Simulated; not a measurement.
Runs of the program on Mg5Se. The structure is monoclinic, space group Cm (No. 8). The conventional cell has a = 10.841 Å, b = 3.441 Å, c = 7.921 Å, α = 90.00°, β = 107.57°, γ = 90.00°. Se (site symmetry m) is surrounded by 6 Mg at 2.69 to 2.80 Å. Mg (site symmetry m) has 2 Se at 2.80 Å as nearest neighbours. Mg (site symmetry m) is surrounded by 2 Se at 2.69 Å and 1 Mg at 3.05 Å. Mg (site symmetry m) has 12 Mg at 3.05 to 3.44 Å as nearest neighbours. Around Mg (site symmetry m) lie 11 Mg at 3.17 to 3.44 Å. Around Mg (site symmetry m) lie 2 Se at 2.76 Å. The cell comes from a database or a generator and needn't be the stable form of this composition.

```csv
level,cutoff (eV),gap on the mesh (eV),pressure (GPa),relaxed volume (Å³/atom),largest force (eV/Å)
PBEsol,420,none,0.0,22.78,0.01
PBEsol+D3(BJ)-ATM,420,none,0.0,21.67,0.01
PBEsol+D4,420,none,0.0,(b),-
PBEsol+D3(BJ),420,none,0.0,21.50,-
r2SCAN,500,none,0.0,(a),0.01
```

Alike in all rows: task relaxation of cell and atoms; potentials or basis built-in PAW; no spin polarisation; cell relaxed; k mesh 8 × 8 × 4; smearing fermi-dirac 0.05 eV.

Question: Fill in the values left out.

Answer: (a) 23.07; (b) 22.29.

Caveats: the plane-wave basis is chosen anew once the cell has moved, so the energies of steps on either side of that aren't comparable; the PAW data sets come from PBE, with cores solved anew for the run's functional, which leaves a small shift of forces and pressure; pairwise dispersion overbinds metals, which lowers pressure and volume (some runs).

A k mesh can miss the band edges, and the runs leave out spin-orbit coupling on Se.

A gap of «none» marks a metal or a gap under the smearing width.

Runs at the PBE level aren't shown here.

Time and hardware: 5 timed runs behind this (inputs of 6 atoms) took 1.9 to 2.9 min of wall time each (median 2.2 min), on 2 threads of AMD EPYC 7R43 (Zen 3) or Intel Xeon Platinum 8375C (Ice Lake). Of these: PBEsol+D4 cell relaxation, 1.9 min; PBEsol cell relaxation, 2.2 min; PBEsol+D3(BJ) cell relaxation, 2.7 min; r2SCAN cell relaxation, 2.9 min. This isn't a like-for-like benchmark. The hosts were shared, so the times are rough. The program was a development build.
